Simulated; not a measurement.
The system is EuCd2Sb2.

```xyz
5
Lattice="4.7439 0.0000 0.0000 -2.3720 4.1084 0.0000 0.0000 0.0000 7.7045" Properties=species:S:1:pos:R:3 pbc="T T T"
Eu    0.0000    0.0000    0.0000
Sb    0.0000    2.7389    1.8921
Sb    2.3720    1.3695    5.8124
Cd    0.0000    2.7389    4.8900
Cd    2.3720    1.3695    2.8145
```

The cell is a database's computed one.

```yaml
Program: an electronic-structure code
Task: relaxation of cell and atoms
Functional: BLYP
Potentials_or_basis: built-in PAW
Cutoff: "420 eV (not typed: the program's choice for these potentials)"
k_mesh: 7 × 7 × 4
Occupations: fermi-dirac, width 0.05 eV
Spin: collinear spin, ferromagnetic start
Starting_moments: "[7.0, 0.0, 0.0, 0.0, 0.0] μB"
```

At the start: volume 30.03 Å³/atom.

**Question.** How do energy, volume and symmetry change on relaxing?

**Answer.** It ends after 5 steps and the volume is 32.76 Å³/atom (+9.1 %); space group P-3m1 (No. 164, to 0.05 Å); moment 6.95 μB per cell.

Step by step:
| step | energy change (eV) | largest force (eV/Å) | volume (Å³) |
| --- | --- | --- | --- |
| 1 | 0.0000 | 0.2245 | 150.16 |
| 2 | -0.1275 | 0.1750 | 166.20 |
| 3 | -0.1406 | 0.0136 | 164.47 |
| 4 | -0.1413 | 0.0041 | 163.78 |
| 5 | -0.1452 | 0.0041 | 163.78 |

Final structure:
```
CELL_PARAMETERS angstrom
4.89330 0.00000 0.00000
-2.44665 4.23772 0.00000
0.00000 0.00000 7.89841
ATOMIC_POSITIONS crystal
Eu 0.00000 0.00000 0.00000
Sb 0.33333 0.66667 0.24511
Sb 0.66667 0.33333 0.75489
Cd 0.33333 0.66667 0.63654
Cd 0.66667 0.33333 0.36346
```

Caveat: the plane-wave basis is chosen anew once the cell has moved, so the energies of steps on either side of that aren't comparable; a cell with one magnetic atom can't hold antiferromagnetic order, which such compounds often take; without U or exact exchange the f levels are misplaced, which can close gaps and shift moments and volumes; the PAW data sets come from PBE, with cores solved anew for the run's functional, which leaves a small shift of forces and pressure.

Cost: the BLYP cell relaxation behind this (5 atoms in its input) took 43 s (wall time) on 2 threads of Intel Xeon 6975P-C (Granite Rapids), with a peak memory of 0.78 GiB. The command was `dft run input.yaml --threads 2 --pin off --max-ram 5632MiB --backend cpu --events-out ev --progress --plain --runs-dir out`. The host was shared, and the program was a development build.
